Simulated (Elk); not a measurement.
# Hf: a single-point run

Aim: a sound single-point run of Hf.

This is Hf in the bcc structure; at room conditions it is hcp.

Program: Elk 11.2.3 (patched build). Level of theory: DFT, PBEsol, all-electron APW+lo, Dirac cores, scalar-relativistic bands; ground state. These are calculated values, not measurements.

3 further runs of the same task are left out: 3 set aside as unsound or not needed.

### 1 The structure to begin with

Symmetry: Im-3m, No. 229, cubic system. The conventional cell has a = 3.610 Å, b = 3.610 Å, c = 3.610 Å, α = 90.00°, β = 90.00°, γ = 90.00°. Around Hf (site symmetry m-3m) lie 8 Hf at 3.13 Å.

As a file:

```
CELL_PARAMETERS angstrom
-1.80500 1.80500 1.80500
1.80500 -1.80500 1.80500
1.80500 1.80500 -1.80500
ATOMIC_POSITIONS crystal
Hf 0.00000 0.00000 0.00000
```

### 2 The run

Input file elk.in:

```
tasks
  0

xctype
  77

rgkmax
  7.5

gmaxvr
  14.0

lmaxapw
  9

lmaxo
  7

lmaxi
  2

nrmtscf
  1.5

lradstp
  4

nempty
  5

epspot
  1e-06

epsengy
  0.0001

maxscl
  60

swidth
  0.001

sppath
  './'

avec
  -3.41095565495 3.41095565495 3.41095565495
  3.41095565495 -3.41095565495 3.41095565495
  3.41095565495 3.41095565495 -3.41095565495

atoms
  1
  'Hf.in'
  1
  0.000000000000 0.000000000000 0.000000000000   0.000 0.000 0.000

ngridk
  10 10 10
```

Launch:

```sh
OMP_NUM_THREADS=1 elk
```

**Question.** How will this run end, and is anything wrong with its input?

The run ended at the input check. Its message: «Error(getxcdata): xctype not defined : 77  »

The functional or method isn't one that the program knows by that name.

In general: name a functional from the program's list.
